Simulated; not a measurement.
Level of theory: DFT PBE, scalar-relativistic, plane waves, PAW.

Cutoff 420 eV; k points 12×12×12 on the computed 5-atom cell (Γ-centred); Gaussian smearing, width 0.02 eV; no spin polarisation.

```
CELL_PARAMETERS angstrom
-1.48403 1.99551 4.75445
1.48403 -1.99551 4.75445
1.48403 1.99551 -4.75445
ATOMIC_POSITIONS crystal
Li 0.26206 0.26206 0.00000
Li 0.73794 0.73794 0.00000
Pd 0.00000 0.00000 0.00000
O 0.13887 0.63887 0.50000
O 0.86113 0.36113 0.50000
```

(1) Is this geometry at equilibrium? Which atom feels the largest force?

(2) Give all forces and the stress.

Answers

(1) It isn't. Atom 4 (O) feels (0.00, 0.00, 1.87) eV/Å, 1.867 eV/Å in size, and symmetry-related atoms feel the same size.

(2)
| atom | Fx | Fy | Fz |
| --- | --- | --- | --- |
| Li1 | 0.000 | 0.000 | 0.910 |
| Li2 | 0.000 | 0.000 | -0.910 |
| Pd3 | 0.000 | 0.000 | 0.000 |
| O4 | 0.000 | 0.000 | 1.867 |
| O5 | 0.000 | 0.000 | -1.867 |
Stress (GPa, compression positive):
```
14.03  0.00  0.00
 0.00 -3.99  0.00
 0.00  0.00  9.98
```

The PBE single point behind this (5 atoms in its input) took 12 s (wall time) on one thread (processor not recorded). The program was a development build.
